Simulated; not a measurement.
# SnP: zone-centre modes

Method: DFT PBE, scalar-relativistic, plane waves, PAW. Cutoff 420 eV, 18×18×18 k-points (Γ-centred), Fermi-Dirac smearing of 0.15 eV. No spin polarisation. Phonons by linear response, acoustic sum rule imposed.

Equilibrium structure at this level:
```xyz
2
Lattice="0.0000 2.7972 2.7972 2.7972 0.0000 2.7972 2.7972 2.7972 0.0000" Properties=species:S:1:pos:R:3 pbc="T T T"
Sn    2.7972    2.7972    2.7972
P     0.0000    0.0000    0.0000
```

It was relaxed at this level from a Materials Project cell. In a metal, frequencies depend on the k mesh and the smearing, soft modes most. Spin–orbit coupling is left out, which matters for heavy elements.

Optical modes at Γ:
| frequency (meV) | degeneracy |
| --- | --- |
| 13.8 | 3 |

All 3 optical modes at Γ are real: no displacement of atoms at fixed cell lowers the energy to second order. Strains and modes at other wave vectors aren't tested by this run.

The PBE phonon run behind this took 70 s of wall time on one thread of Intel Xeon at 2.7 GHz, with a peak memory of 1.1 GiB. The host was shared with other jobs. The program was a development build.
